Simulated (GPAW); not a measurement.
Runs of GPAW 26.7.0 on TiTe2. It takes space group P-3m1 (No. 164, trigonal). Conventional cell: a = 3.777 Å, b = 3.777 Å, c = 6.498 Å, α = 90.00°, β = 90.00°, γ = 120.00°. Te (site symmetry 3m) has 3 Ti at 2.77 Å as nearest neighbours. Ti (site symmetry -3m) is surrounded by 6 Te at 2.77 Å. 

```tsv
task	level	potentials or basis	U	cell	k mesh	cutoff (eV)	smearing	band path	band points	eigensolver	optimizer	fmax	gap on the mesh (eV)	pressure (GPa)	relaxed volume (Å³/atom)	largest force (eV/Å)
single point	LDA	the program's PAW data sets (release 1.2.1) made for this functional, pw	-	as given	8 × 8 × 4	600	gaussian 0.05 eV	-	-	-	-	-	none	-4.5	-	0.32
single point	PBEsol+U	PAW data sets generated in the run's folder for this functional, pw	Ti d U = 4 eV	as given	7 × 7 × 4	450	fermi-dirac 0.01 eV	-	-	-	-	-	none	(b)	-	0.07
band structure	LDA	PAW data sets generated in the run's folder for this functional, pw	-	as given	6 × 6 × 3	600	fermi-dirac 0.05 eV	GMKGALHA,LM,KH	80	-	-	-	-	(a)	-	0.38
relaxation of cell and atoms	OLYP	PAW data sets generated in the run's folder for this functional, pw	-	relaxed	6 × 6 × 3	600	fermi-dirac 0.05 eV	-	-	davidson	BFGS	0.02 eV/Å	none	0.0	(c)	0.01
relaxation of cell and atoms	PBEsol	PAW data sets generated in the run's folder for this functional, pw	-	relaxed	6 × 6 × 3	600	fermi-dirac 0.05 eV	-	-	-	FIRE	0.05 eV/Å	none	0.1	25.19	0.01
```

Alike in all rows: no spin polarisation.

Task: Estimate the missing entries.

Result: (a) -4.6; (b) -0.5; (c) 38.20.

Caveats: this functional lacks dispersion, which binds the layers, so the pressure and a relaxed spacing across them are unreliable (some runs); the real-space grid changes only in steps as the cell moves (some runs); the cutoff is short for stress and forces, so pressures can be off by a GPa or more (some runs); U without spin polarisation on a metal has little footing (some runs); the U is typed as a test and isn't derived for this compound (some runs); the volume moved by over 15 % at a fixed basis, so the end points are rough (some runs); this functional lacks dispersion, which binds the layers, so the pressure and a relaxed spacing across them are unreliable, and here the layers came unbound (some runs).

A k mesh can miss the band edges, and the runs leave out spin-orbit coupling on Te.

A gap of «none» marks a metal or a gap under the smearing width.

Not every run made on this cell is shown here.

Wall-clock times with 3 atoms in the input: PBEsol+U single point, 18 s; LDA single point, 36 s; LDA band structure, 2 min; PBEsol cell relaxation, 7.7 min; OLYP cell relaxation, 8.1 min. They ran on one thread of various Arm Neoverse and Intel Xeon processors. Each time covers all that its run computed. The hosts were shared, so the times are rough.
